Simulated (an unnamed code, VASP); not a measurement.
**Two plane-wave programs on CaSe**

Contents of INCAR:

```
PREC = Accurate ; ENCUT = 520
EDIFF = 1E-7 ; ISMEAR = 0
SIGMA = 0.02 ; LREAL = F
LASPH = T ; NELM = 100
ALGO = Normal ; ISIF = 2
LWAVE = F ; LCHARG = F
GGA = PS ; NBANDS = 15
```

Contents of KPOINTS:

```
regular mesh
0
Gamma
  6 6 6
```

POSCAR

```
CaSe
1.0
    0.0000000000      3.3000000000      3.3000000000
    3.3000000000      0.0000000000      3.3000000000
    3.3000000000      3.3000000000      0.0000000000
Ca Se
1 1
Direct
    0.0139833333     -0.0076772727     -0.0184742424
    0.7500000000      0.7500000000      0.7500000000
```

Input for the unnamed code:

```yaml
crystal:
  lattice:
    - [0.0, 3.3, 3.3]
    - [3.3, 0.0, 3.3]
    - [3.3, 3.3, 0.0]
  atoms:
    - { symbol: Ca, position: [0.0139833333, -0.0076772727, -0.0184742424] }
    - { symbol: Se, position: [0.75, 0.75, 0.75] }
basis:
  ecutwfc: 420
kpoints:
  mp_grid: { grid: [6, 6, 6] }
hamiltonian:
  xc: pbesol
scf:
  occupations: { method: gaussian, width: 0.02 }
output:
  forces: true
  stress: true
  eigenvalues: true
```

Change from the starting cell: one atom moved.

Alike in both runs: task single point; functional PBEsol; k mesh 6 × 6 × 6; occupations gaussian, width 0.02 eV; no spin polarisation.

|  | VASP | unnamed code |
| --- | --- | --- |
| version | VASP 6.6.1 | unnamed code |
| potentials or method | VASP PAW PBE potentials, release 64 (Ca_sv, Se) | scalar-relativistic, plane waves, PAW |
| plane-wave cutoff (eV) | 520 | 420 |
| valence electrons in the cell | 16 | 26 |

|  | VASP | unnamed code | unnamed code less VASP |
| --- | --- | --- | --- |
| gap on the k mesh at the Fermi level (eV) | 2.96 | 2.96 | -0.001 |
| least direct gap on the mesh (eV) | 3.02 | 3.02 | -0.002 |
| pressure (GPa) | -1.2 | -1.3 | -0.11 |
| largest component of the traceless stress (GPa) | 0.91 | 0.89 | -0.021 |
| rms of the force components (eV/Å) | 0.181 | 0.179 | -0.0023 |

Atom by atom the forces differ by 0.002 eV/Å (rms over components). The two sets of potentials don't hold the same shells in valence.

Caveats: the PAW data sets were made with another functional, which shifts forces and pressure a little (VASP). A k mesh can miss the band edges.

How long it took:

|  | unnamed code | VASP |
| --- | --- | --- |
| wall time | 22 s | not given |
| run on | 1 thread | 1 core |
| processor | not recorded | Intel Xeon 6975P-C (Granite Rapids) |
| launch command | `dft run input.yaml --threads 1 --pin off --max-ram 1331MiB --backend cpu --events-out ev --progress --plain --runs-dir out` | `mpirun -np 1 vasp_std > vasp.out` |

Each run was timed once on a host shared with other jobs, which can slow it. A run may also have computed things that aren't shown. The unnamed code was a development build. These times show the scale of the cost.
